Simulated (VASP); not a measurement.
## TePtSe: single point with LDA+U

The system is TePtSe.

```
Pt Se Te
1.0
     3.90767    0.00000    0.00000
    -1.95383    3.38414    0.00000
     0.00000    0.00000    5.34242
Pt Se Te
1 1 1
Cartesian
  0.0000 2.2561 5.3023
  1.9538 1.1280 4.0330
  0.0000 0.0000 1.3496
```

The cell comes from a database or a generator and needn't be the stable form of this composition.

- Program: VASP 6.6.1
- Task: single point
- Functional: LDA
- Potentials or basis: VASP PAW LDA potentials, release 64 (Pt, Se, Te)
- Cutoff: 520 eV
- k mesh: 6 × 6 × 4
- Occupations: gaussian, width 0.05 eV
- Spin: collinear spin, ferromagnetic start
- Starting moments: [0.5, 0.0, 0.0] μB
- Hubbard terms: Pt d U = 8 eV
- Further INCAR settings: ALGO = Fast; EDIFF = 1e-06

| Property | Result |
| --- | --- |
| Pressure | -9.1 GPa |
| Largest force | 0.604 eV/Å |
| Band gap on the k mesh | none (metal or under the smearing width) |
| Net moment | 0.00 μB per cell |
| Valence electrons inside the program's atomic spheres | Pt 10.04; Se 3.71; Te 3.29 |

Forces on the atoms (eV/Å):
```
Pt   0.000  0.000  0.116
Se   0.000  0.000  0.488
Te   0.000  0.000 -0.604
```

Stress tensor (GPa, compression positive):
```
-9.29  0.00  0.00
 0.00 -9.29  0.00
 0.00  0.00 -8.82
```

Levels at points of the mesh, in eV from the Fermi level:
Spin up:
```csv
k point,band 8,band 9,band 10,band 11,band 12,band 13,band 14,band 15
"(0.00, 0.00, 0.00)",-3.58,-0.43,-0.43,0.92,1.30,1.30,3.41,4.63
"(0.50, 0.00, 0.00)",-3.55,-3.36,-3.08,-2.81,0.26,2.13,4.07,5.83
"(0.00, 0.00, 0.50)",-2.49,-1.77,-0.86,-0.86,2.06,2.06,4.88,5.98
"(0.50, 0.00, 0.50)",-4.71,-4.19,-2.11,-0.84,0.74,1.20,4.18,4.72
```
Spin down:
```csv
k point,band 9,band 10,band 11,band 12,band 13,band 14
"(0.00, 0.00, 0.00)",-0.43,-0.43,0.92,1.30,1.30,3.41
"(0.50, 0.00, 0.00)",-3.36,-3.08,-2.81,0.26,2.13,4.07
"(0.00, 0.00, 0.50)",-1.77,-0.86,-0.86,2.07,2.07,4.88
"(0.50, 0.00, 0.50)",-4.19,-2.11,-0.84,0.74,1.20,4.18
```

Eigenvalues of the final occupation matrices:
```csv
site,spin,trace,eigenvalues
site 1 d,1,4.48,0.79 0.79 0.96 0.97 0.97
site 1 d,2,4.48,0.79 0.79 0.96 0.97 0.97
```

Run time: 27 s on 1 thread of Intel(R) Xeon(R) 6975P-C (Granite Rapids), with other jobs on the host, peak memory 0.2 GiB.

The run has no spin-orbit coupling, so splittings on Pt, Te are missing. The state reached can hang on the start; a lower one may exist.
